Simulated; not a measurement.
**CuAgO2 (C2/m)**

These are results of DFT PBE+U, scalar-relativistic, plane waves, PAW, not measurements.

Cutoff 420 eV; k points 16×16×8 on the computed 4-atom cell (Γ-centred); Gaussian smearing, width 0.10 eV; U_eff Cu 4.00 eV on the d shells (Löwdin-orthogonalised atomic orbitals); no spin polarisation.

The structure is relaxed at this level of theory with its symmetry kept. Whether it is the stable form of this composition wasn't checked.

```cif
data_structure
_symmetry_space_group_name_H-M 'P 1'
_symmetry_Int_Tables_number 1
_cell_length_a 3.6027
_cell_length_b 3.6027
_cell_length_c 5.9707
_cell_angle_alpha 110.248
_cell_angle_beta 110.248
_cell_angle_gamma 46.431
_cell_volume 52.02
loop_
_atom_site_label
_atom_site_type_symbol
_atom_site_fract_x
_atom_site_fract_y
_atom_site_fract_z
_atom_site_occupancy
Cu1 Cu 0.50000 0.50000 0.50000 1
Ag1 Ag 0.00000 0.00000 0.00000 1
O1 O 0.12226 0.12226 0.71821 1
O2 O 0.87774 0.87774 0.28179 1
```

Question: Density of states at the Fermi level?

Answer: 1.54 states/eV per cell.

Question: Löwdin character within 0.5 eV of the Fermi level?

Answer: O 2p 52 %, Cu 3d 21 %, Ag 4d 21 %.

Question: Bader charges (e)?

Answer: Cu (1 in the cell) 1.09, Ag (1 in the cell) 0.69, O (2 in the cell) -0.89.

Spin polarisation was left out, and a magnetic state may lie lower.

A ferromagnetic start lost its moments in a first run, so spin was left out; other magnetic orders weren't tried.

Time and hardware: the PBE+U single point behind this (4 atoms in its input) took 2.1 min on one thread (processor not recorded). The program was a development build.
